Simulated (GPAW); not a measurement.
# SnS (Pnma) in GPAW: phonons with PBE

Aim: the phonons of SnS with PBE.

Everything below comes from runs of GPAW 26.7.0. Logs are shortened: lines on timing, memory, paths and dates and some standing lists are left out, and cuts for length are marked. The log counts tension as positive stress, the text compression.

**1. The crystal as given**

Symmetry: Pnma, No. 62, orthorhombic system. Conventional cell: a = 11.200 Å, b = 3.987 Å, c = 4.334 Å, α = 90.00°, β = 90.00°, γ = 90.00°. Sn (site symmetry m) has 3 S at 2.63 to 2.67 Å as nearest neighbours. S (site symmetry m) has 3 Sn at 2.63 to 2.67 Å as nearest neighbours.

**2. Phonons, PBE**

Input file run.py:

```python
import json
import numpy as np
from ase import Atoms
from ase.constraints import FixSymmetry
from ase.filters import FrechetCellFilter
from ase.io import read, write
from ase.optimize import BFGS
from phonopy import Phonopy
from phonopy.structure.atoms import PhonopyAtoms
from gpaw import GPAW, PW

atoms = read('POSCAR')

calc = GPAW(mode=PW(600),
            xc='PBE',
            kpts={'size': (2, 5, 5), 'gamma': True},
            occupations={'name': 'fermi-dirac', 'width': 0.05},
            nbands=62,
            convergence={'density': 1e-06, 'eigenstates': 1e-09},
            maxiter=150,
            txt='gpaw.txt')
atoms.calc = calc
atoms.set_constraint(FixSymmetry(atoms))
BFGS(FrechetCellFilter(atoms), trajectory='relax.traj', logfile='-').run(fmax=0.005, steps=40)
atoms.set_constraint()
energy = atoms.get_potential_energy()
forces = atoms.get_forces()
stress = atoms.get_stress()
calc.write('gs.gpw')
write('result.traj', atoms)
print('Cell:', atoms.cell.cellpar().round(4))
print(atoms.get_scaled_positions().round(5))

def force_constants(scale):
    unit = PhonopyAtoms(symbols=atoms.get_chemical_symbols(), cell=atoms.cell[:] * scale**(1 / 3),
                        scaled_positions=atoms.get_scaled_positions())
    ph = Phonopy(unit, supercell_matrix=np.diag([1, 1, 1]), primitive_matrix=np.eye(3), symprec=1e-4)
    ph.generate_displacements(distance=0.01)
    forces = []
    for i, sc in enumerate(ph.supercells_with_displacements):
        a = Atoms(sc.symbols, cell=sc.cell, scaled_positions=sc.scaled_positions, pbc=True)
        c = GPAW(mode=PW(510),
                 xc='PBE',
                 kpts={'size': (2, 5, 5), 'gamma': True},
                 occupations={'name': 'fermi-dirac', 'width': 0.05},
                 nbands=62,
                 convergence={'density': 1e-06, 'eigenstates': 1e-09},
                 maxiter=150,
                 txt=f'disp-{scale:.3f}-{i:02d}.txt')
        a.calc = c
        f = a.get_forces()
        forces.append(f - f.mean(axis=0))
        print(f'displacement {i}: drift', f.mean(axis=0).round(5), flush=True)
    ph.forces = forces
    ph.produce_force_constants()
    ph.symmetrize_force_constants()
    return ph

qpoints = [[0.0, 0.0, 0.0]]
results = {}
for scale in [1.0]:
    ph = force_constants(scale)
    ph.run_qpoints(qpoints)
    nu = ph.qpoints.frequencies * 33.35641  # THz to cm^-1
    results[f'{scale:.3f}'] = nu.tolist()
    for qp, f in zip(qpoints, nu):
        print(scale, np.round(qp, 4), f.round(2))
json.dump(results, open('phonons.json', 'w'))
```

Input file POSCAR:

```
SnS
1.0
   11.2000000000      0.0000000000      0.0000000000
    0.0000000000      3.9870000000      0.0000000000
    0.0000000000      0.0000000000      4.3340000000
Sn S
4 4
Direct
    0.8806000000      0.7500000000      0.8802000000
    0.6194000000      0.2500000000      0.3802000000
    0.3806000000      0.7500000000      0.6198000000
    0.1194000000      0.2500000000      0.1198000000
    0.1492000000      0.7500000000      0.5207000000
    0.3508000000      0.2500000000      0.0207000000
    0.6492000000      0.7500000000      0.9793000000
    0.8508000000      0.2500000000      0.4793000000
```

Potentials or basis: GPAW PAW data sets (gpaw-data 1.2.1), pw.

Run with:

```console
$ OMP_NUM_THREADS=1 python run.py
```

gpaw.txt:

```text
__  _  _
 | _ |_)|_||  |
 |__||  | ||/\| - 26.7.0

Input parameters:
  mode=PW(ecut=600.0),
  convergence={'density': 1e-06, 'eigenstates': 1e-09},
  kpts=MonkhorstPack(size=(2, 5, 5), gamma=True),
  maxiter=150,
  nbands=62,
  occupations=Occupations(name='fermi-dirac', width=0.05),
  xc=XC(name='PBE')

Diagonalizing LCAO Hamiltonian
Converting LCAO to pw mode
   .---------------------------.
  /|                 S     Sn  |
 * |         Sn                |
 | |   S                       |
 | |                     S     |
 | .---------------Sn----------.
 |/  Sn    S                  /
 *---------------------------*

Atoms  # Å, Bohr magnetons
|   | symbol |        x |        y |        z |    initial magnetic moments |
|---|--------|----------|----------|----------|-----------------------------|
| 0 |     Sn | 9.862720 | 2.990250 | 3.814787 | ( 0.0000,  0.0000,  0.0000) |
| 1 |     Sn | 6.937280 | 0.996750 | 1.647787 | ( 0.0000,  0.0000,  0.0000) |
| 2 |     Sn | 4.262720 | 2.990250 | 2.686213 | ( 0.0000,  0.0000,  0.0000) |
| 3 |     Sn | 1.337280 | 0.996750 | 0.519213 | ( 0.0000,  0.0000,  0.0000) |
| 4 |      S | 1.671040 | 2.990250 | 2.256714 | ( 0.0000,  0.0000,  0.0000) |
| 5 |      S | 3.928960 | 0.996750 | 0.089714 | ( 0.0000,  0.0000,  0.0000) |
| 6 |      S | 7.271040 | 2.990250 | 4.244286 | ( 0.0000,  0.0000,  0.0000) |
| 7 |      S | 9.528960 | 0.996750 | 2.077286 | ( 0.0000,  0.0000,  0.0000) |
[... 241 lines left out ...]
Atoms  # Å, Bohr magnetons
|   | symbol |        x |        y |        z |    initial magnetic moments |
|---|--------|----------|----------|----------|-----------------------------|
| 0 |     Sn | 9.870304 | 2.991889 | 3.817561 | ( 0.0000,  0.0000,  0.0000) |
| 1 |     Sn | 6.940170 | 0.997296 | 1.649428 | ( 0.0000,  0.0000,  0.0000) |
| 2 |     Sn | 4.266813 | 2.991889 | 2.686839 | ( 0.0000,  0.0000,  0.0000) |
| 3 |     Sn | 1.336679 | 0.997296 | 0.518706 | ( 0.0000,  0.0000,  0.0000) |
| 4 |      S | 1.670940 | 2.991889 | 2.258522 | ( 0.0000,  0.0000,  0.0000) |
| 5 |      S | 3.932552 | 0.997296 | 0.090389 | ( 0.0000,  0.0000,  0.0000) |
| 6 |      S | 7.274431 | 2.991889 | 4.245878 | ( 0.0000,  0.0000,  0.0000) |
| 7 |      S | 9.536043 | 0.997296 | 2.077745 | ( 0.0000,  0.0000,  0.0000) |

Unit cell  # Å
| periodic |         x |         y |        z |   lengths |    angles |
|----------|-----------|-----------|----------|-----------|-----------|
|      yes | 11.206983 | -0.000000 | 0.000000 | 11.206983 | 90.000000 |
|      yes | -0.000000 |  3.989185 | 0.000000 |  3.989185 | 90.000000 |
|      yes |  0.000000 |  0.000000 | 4.336267 |  4.336267 | 90.000000 |

Number of symmetries: 2
Symmetry operations  # r_c * U_cc + t_c -> r_c
|   | kind |            matrix            |
|---|------|------------------------------|
| 0 |  E   |  1, 0, 0,  0, 1, 0,  0, 0, 1 |
| 1 |  i   | -1, 0, 0,  0,-1, 0,  0, 0,-1 |
[... 915 lines left out ...]
Fermi level: 5.981
Eigenvalues  # (at kpt = [0.000, 0.000, 0.000])
| band index |      eig [eV] | occ [0-2] |
|------------|---------------|-----------|
|          0 |       -15.701 |     2.000 |
|        ... |               |           |
|         32 |         2.520 |     2.000 |
|         33 
[... cut ...]
5
  Good broyden scale: 1.0
  Trust region scale: 1.0
  Backstep threshold: 4.0
  History deletion threshold: 6.0
  Fourier metric: weight=20.0, sigma=0.015

occupation numbers:
  Fermi-Dirac:
    width: 0.0500  # eV

poisson solver:
  ecut: 4800.0  # eV
[... 99 lines left out ...]
                     Sn     S

       Sn     S

Atoms  # Å, Bohr magnetons
|   | symbol |         x |        y |        z |    initial magnetic moments |
|---|--------|-----------|----------|----------|-----------------------------|
| 0 |     Sn | 10.059480 | 3.015601 | 3.886477 | ( 0.0000,  0.0000,  0.0000) |
| 1 |     Sn |  7.116680 | 1.005200 | 1.662553 | ( 0.0000,  0.0000,  0.0000) |
| 2 |     Sn |  4.334094 | 3.015601 | 2.785296 | ( 0.0000,  0.0000,  0.0000) |
| 3 |     Sn |  1.391293 | 1.005200 | 0.561371 | ( 0.0000,  0.0000,  0.0000) |
| 4 |      S |  1.726022 | 3.015601 | 2.302998 | ( 0.0000,  0.0000,  0.0000) |
| 5 |      S |  3.999364 | 1.005200 | 0.079074 | ( 0.0000,  0.0000,  0.0000) |
| 6 |      S |  7.451409 | 3.015601 | 4.368775 | ( 0.0000,  0.0000,  0.0000) |
| 7 |      S |  9.724751 | 1.005200 | 2.144850 | ( 0.0000,  0.0000,  0.0000) |

Unit cell  # Å
| periodic |         x |        y |        z |   lengths |    angles |
|----------|-----------|----------|----------|-----------|-----------|
|      yes | 11.450774 | 0.000000 | 0.000000 | 11.450774 | 90.000000 |
|      yes | -0.000000 | 4.020801 | 0.000000 |  4.020801 | 90.000000 |
|      yes |  0.000000 | 0.000000 | 4.447849 |  4.447849 | 90.000000 |
[... 139 lines left out ...]
SCF iterations
|iter     | |      energy | eigst |  dens |
|---------|-|-------------|-------|-------|
|iter:   1| |  -36.231415 | -2.15 |       |
|iter:   2| |  -36.230622 | -3.68 | -2.53 |
|iter:   3| |  -36.226990c| -3.93 | -2.59 |
|iter:   4| |  -36.226861c| -4.95 | -3.21 |
|iter:   5| |  -36.226863c| -5.89 | -3.70 |
|iter:   6| |  -36.226865c| -7.02 | -4.13 |
|iter:   7| |  -36.226866c| -7.74 | -4.48 |
|iter:   8| |  -36.226866c| -8.74 | -5.08 |
|iter:   9| |  -36.226866c| -9.12c| -5.21 |
|iter:  10| |  -36.226866c| -9.30c| -5.84 |
|iter:  11| |  -36.226866c|-10.04c| -6.48c|

Converged in 11 steps
Energy contributions relative to reference atoms: (reference = -715473.252819)

Energy contributions:
  Kinetic:          43.268797
  Coulomb:         -45.890551
  Zero:              0.318871
  External:          0.000000
  Xc:              -33.923982
  Entropy:          -0.000002
  Spinorbit:         0.000000
  ----------------------------
  Free energy:     -36.226867
  Extrapolated:    -36.226866
[... 60 lines left out ...]
                     Sn     S

       Sn     S

Atoms  # Å, Bohr magnetons
|   | symbol |         x |        y |        z |    initial magnetic moments |
|---|--------|-----------|----------|----------|-----------------------------|
| 0 |     Sn | 10.056190 | 3.014863 | 3.886843 | ( 0.0000,  0.0000,  0.0000) |
| 1 |     Sn |  7.114294 | 1.004954 | 1.662553 | ( 0.0000,  0.0000,  0.0000) |
| 2 |     Sn |  4.332695 | 3.014863 | 2.786029 | ( 0.0000,  0.0000,  0.0000) |
| 3 |     Sn |  1.390800 | 1.004954 | 0.561738 | ( 0.0000,  0.0000,  0.0000) |
| 4 |      S |  1.725186 | 3.014863 | 2.304000 | ( 0.0000,  0.0000,  0.0000) |
| 5 |      S |  3.998309 | 1.004954 | 0.079710 | ( 0.0000,  0.0000,  0.0000) |
| 6 |      S |  7.448681 | 3.014863 | 4.368871 | ( 0.0000,  0.0000,  0.0000) |
| 7 |      S |  9.721804 | 1.004954 | 2.144581 | ( 0.0000,  0.0000,  0.0000) |

Unit cell  # Å
| periodic |         x |        y |        z |   lengths |    angles |
|----------|-----------|----------|----------|-----------|-----------|
|      yes | 11.446990 | 0.000000 | 0.000000 | 11.446990 | 90.000000 |
|      yes | -0.000000 | 4.019818 | 0.000000 |  4.019818 | 90.000000 |
|      yes |  0.000000 | 0.000000 | 4.448581 |  4.448581 | 90.000000 |
[... 195 lines left out ...]
Gap: 1.168 eV
Transition (v -> c):
  (s=0, k=2, n=39, [0.00, 0.00, 0.40]) -> (s=0, k=10, n=40, [0.00, 0.40, 0.00])
Direct/indirect transitions are different
Direct gap: 1.433 eV
Transition at: (s=0, k=2, n=39, [0.00, 0.00, 0.40])

Stress tensor  # eV/Ang^3
|         x |         y |        z |
|-----------|-----------|----------|
|  0.000025 | -0.000000 | 0.000000 |
| -0.000000 |  0.000033 | 0.000000 |
|  0.000000 |  0.000000 | 0.000043 |

Forces  # eV/Ang
|        x |        y |        z |
|----------|----------|----------|
| -0.00095 |  0.00000 | -0.00025 |  # Sn   0
|  0.00095 | -0.00000 | -0.00018 |  # Sn   1
| -0.00095 |  0.00000 |  0.00018 |  # Sn   2
|  0.00095 | -0.00000 |  0.00025 |  # Sn   3
|  0.00060 |  0.00000 |  0.00113 |  # S    4
| -0.00059 | -0.00000 |  0.00113 |  # S    5
|  0.00059 |  0.00000 | -0.00113 |  # S    6
| -0.00060 | -0.00000 | -0.00113 |  # S    7

# Writing to gs.gpw (mode='')
```

Wall time 1.6 h (1 thread of Intel Xeon Platinum 8375C at 2.90GHz (Ice Lake), shared host); peak memory 1.2 GiB.

Results:

```yaml
Free_energy: -36.2269 eV
Relaxed_volume: 25.59 Å³/atom
Relaxed_cell: a = 11.447 Å, b = 4.020 Å, c = 4.449 Å, α = 90.00°, β = 90.00°, γ = 90.00°
Space_group_after_relaxing_to_0.05_Å: Pnma (No. 62)
Pressure_after_relaxing: 0.0 GPa
Band_gap_on_the_k_mesh: 1.17 eV, indirect (least direct gap 1.43 eV)
Highest_phonon_frequency_at_Γ_LO-TO_splitting_left_out: 277 cm⁻¹
```

Final structure:
```
Sn S
1.0
    11.44699    0.00000    0.00000
     0.00000    4.01982    0.00000
     0.00000    0.00000    4.44858
Sn S
4 4
Direct
  0.87850 0.75000 0.87373
  0.62150 0.25000 0.37373
  0.37850 0.75000 0.62627
  0.12150 0.25000 0.12627
  0.15071 0.75000 0.51792
  0.34929 0.25000 0.01792
  0.65071 0.75000 0.98208
  0.84929 0.25000 0.48208
```

Phonon frequencies in cm⁻¹ (negative: imaginary):
```
              q point                                                                       frequencies
(0.000, 0.000, 0.000)  0 0 0 36 40 47 58 64 71 83 86 87 150 162 181 188 189 192 198 212 213 213 217 277
```

Caveat: the cutoff is short for stress and forces, so pressures can be off by a GPa or more; the LO-TO splitting is left out; spin-orbit coupling is left out, which moves the levels of the heavy elements; an odd mesh through Γ misses points on the zone boundary, where band edges often lie.

**3. Against experiment**

Step 2. The gap isn't set beside the deposited one, since this odd mesh misses points on the zone boundary.
